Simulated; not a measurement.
COS on the (001) surface of MoSe2, space group R3m (No. 160) (top face towards +c; held atoms: 1, 2, 3, 4), one molecule per 37.3 Å². Starting structure (upright, lowest atom O over a top Se site; the molecule's atoms stand last):

```yaml
crystal:
  lattice:
    - [6.56537, 0.00000, 0.00000]
    - [-3.28269, 5.68578, 0.00000]
    - [0.00000, 0.00000, 24.19049]
  atoms:
    - { symbol: Se, position: [0.66667, 0.33333, 0.33071] }
    - { symbol: Se, position: [0.66667, 0.83333, 0.33071] }
    - { symbol: Se, position: [0.16667, 0.33333, 0.33071] }
    - { symbol: Se, position: [0.16667, 0.83333, 0.33071] }
    - { symbol: Mo, position: [0.50000, 0.50000, 0.39995] }
    - { symbol: Mo, position: [0.50000, 0.00000, 0.39995] }
    - { symbol: Mo, position: [0.00000, 0.50000, 0.39995] }
    - { symbol: Mo, position: [0.00000, 0.00000, 0.39995] }
    - { symbol: Se, position: [0.66667, 0.33333, 0.46919] }
    - { symbol: Se, position: [0.66667, 0.83333, 0.46919] }
    - { symbol: Se, position: [0.16667, 0.33333, 0.46919] }
    - { symbol: Se, position: [0.16667, 0.83333, 0.46919] }
    - { symbol: O, position: [0.16667, 0.83333, 0.57916] }
    - { symbol: C, position: [0.16667, 0.83333, 0.63031] }
    - { symbol: S, position: [0.16667, 0.83333, 0.69692] }
```

All numbers below come from DFT PBE+D3(BJ), scalar-relativistic, plane waves, PAW. Settings: cutoff 420 eV, Γ-centred mesh 3×3×1 on the computed 15-atom cell, Gaussian smearing of 0.05 eV; no spin polarisation. A dipole correction removes the field between periodic images along c.

E_ads is per molecule, from the clean relaxed slab and the free relaxed molecule; negative means bound; no zero-point or thermal terms, forces under 0.04 eV/Å, and the free molecule is spin-polarised where open-shell. Heights count from the highest slab atom.

Question: How strongly does it adsorb?

Answer: -0.09 eV.

Question: Does the molecule survive, and how close does it come to the surface?

Answer: It stays whole. Its lowest atom lies 3.44 Å over the highest slab atom; shortest contacts O–Se 3.45 Å.

Question: How does the dipole along +c change?

Answer: The dipole changes by +0.145 e·Å a cell.

Each end is the local minimum that its start leads to.

The reference crystal is a form of MoSe2, which isn't its usual structure.

Wall times, where recorded: PBE+D3(BJ) single point (3 runs, 3 to 15 atoms), 1.8 to 14 s each on 4 threads; PBE+D3(BJ) cell relaxation (3 atoms), 42 s on one thread; PBE+D3(BJ) relaxation (4 runs, 3 to 15 atoms), 15 s to 3.3 min each on 4 threads. They ran on various Arm Neoverse and Intel Xeon processors. Launch command of the longest: `dft run input.yaml --threads 4 --pin off --max-ram 10240MiB --backend cpu --events-out ev --progress --plain --runs-dir out`. This isn't a like-for-like benchmark. The hosts were shared, and the program was a development build.
